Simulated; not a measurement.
A series in volume per atom on MgAu

All results are calculated. Periodic Kohn-Sham DFT of a crystal at fixed atoms; pressure and stress are positive in compression; the energy is the free energy less that of spherical unpolarised free atoms; site moments are those in the method's own spheres, positive along +z.

Cell of the first row (space group Pm-3m, No. 221):
```
CELL_PARAMETERS angstrom
3.22930 0.00000 0.00000
0.00000 3.22930 0.00000
0.00000 0.00000 3.22930
ATOMIC_POSITIONS crystal
Mg 0.50000 0.50000 0.50000
Au 0.00000 0.00000 0.00000
```

Settings of every row: method all-electron LAPW; functional PBE; relativity scalar; k mesh 12x12x12; filling fermi-dirac; smearing width 0.08 eV; basis error target 0.25 meV/atom; nucleus gaussian.

Atom start moment: 0 on all atoms.

Limits: no spin-orbit coupling on heavy atoms; the cell comes from a prototype or a list of computed structures and needn't be the stable phase.

```csv
row,volume per atom (Å³),energy less free atoms (eV/atom),pressure (GPa)
1,16.838,-2.9501,6.801
2,17.189,-2.9626,4.577
3,17.54,?,?
4,17.891,-2.9741,0.818
5,18.241,-2.9741,-0.765
```

Question: what energy less free atoms and pressure should row 3 give?

Worked fit of energy less free atoms. Take u = (V_r/V)^(2/3) − 1 with V_r = 17.54 Å³ an atom, which is twice the finite (Eulerian) strain; such expansions in the strain, on which the Birch-Murnaghan equation of state is built, carry the rest volume and the bulk modulus. The shown rows have u = 0.0276, 0.01357, -0.01312, -0.02579. Least squares give energy less free atoms = −2.97043 + 0.4287 × u + 11.14 × u² eV/atom; a straight line predicts inner rows, each left out in turn, worse (root mean square 0.0046 against 9.4e-05 eV/atom). All shown rows lie on it to the printed digit. Its lowest point lies at u = -0.0192, or V = 18.06 Å³ an atom, and the curvature there gives the bulk modulus at fixed shape and fractions, B = (4/9)(1 + u)² E″(u)/V = 84.5 GPa. The withheld row has u = 0, so the fit gives −2.97043 + 0.4287 × (0) + 11.14 × (0)² = -2.9704 eV/atom.

The calculation gave -2.9704 eV/atom. The fit meets it to the printed digit.

Worked fit of pressure. Take u = (V_r/V)^(2/3) − 1 with V_r = 17.54 Å³ an atom, which is twice the finite (Eulerian) strain; such expansions in the strain, on which the Birch-Murnaghan equation of state is built, carry the rest volume and the bulk modulus. The shown rows have u = 0.0276, 0.01357, -0.01312, -0.02579. Least squares give pressure = 2.5908 + 140.891 × u + 420.2 × u² GPa; a straight line predicts inner rows, each left out in turn, worse (root mean square 0.17 against 0.0081 GPa). The rows lie off it by 0.002, -0.003, 0.003, -0.002. The pressure vanishes at u = -0.0195, or V = 18.07 Å³ an atom, and there the bulk modulus at fixed shape and fractions is B = −V dP/dV = (2/3)(1 + u) dP/du = 81.4 GPa. The withheld row has u = 0, so the fit gives 2.5908 + 140.891 × (0) + 420.2 × (0)² = 2.591 GPa.

The calculation gave 2.592 GPa. The fit lies 0.001 GPa (0.013 % of the column's range) below it, one unit of the last digit.

Time and hardware: 5 timed runs behind this (inputs of 2 atoms) took 28 to 38 s of wall time each (median 32 s), on one thread of Arm Neoverse V1. Launch command: `dft run input.yaml --threads 1 --pin off --max-ram 2048MiB --backend cpu --events-out ev --progress --plain --runs-dir out`. The hosts were shared, so the times are rough. The program was a development build.
